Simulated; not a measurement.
A crystal relaxed with r2SCAN has space group P4/nmm:1 (No. 129) and a = 4.054 Å, c = 6.972 Å.

```tsv
atom	site	x	y	z
La	2c	0.5000	0.0000	0.2299
Xx	2c	0.5000	0.0000	0.6516
F	2a	0.0000	0.0000	0.0000
```

With r2SCAN the gap is 1.87 eV and direct, at Γ. HSE06 gives a direct gap of 2.41 eV at Γ. PBE gives a direct gap of 1.49 eV at Γ. Meshes: r2SCAN 6×6×4, HSE06 4×4×2, PBE 6×6×4. r2SCAN's ε∞ is 5.5 along x and y, 4.5 along z.

Q: Which element is Xx?
A. Te
B. S
C. Se
D. O

A: B. Xx is S: a 6-atom cell of LaSF started from a crystallographic database. La has 4 F at 2.58 Å and 5 S at 2.94–2.98 Å; S has 5 La at 2.94–2.98 Å; F has 4 La at 2.58 Å.

Spin-unpolarised throughout; all numbers are computed.

Spin-orbit coupling is left out.

The meshes of the hybrids are coarse, so their gaps aren't converged to the digits shown.

For a response run the program warns that the ground state's bands aren't all converged, so ε∞ carries an extra error.

Timing: 8 timed runs behind this (inputs of 6 atoms) needed 3.8 to 37 s of wall time each (median 18 s), on 2 threads of AMD EPYC 7R13 (Zen 3), plus one NVIDIA H100 GPU for 3 of the runs. The hosts were shared, and the program was a development build.
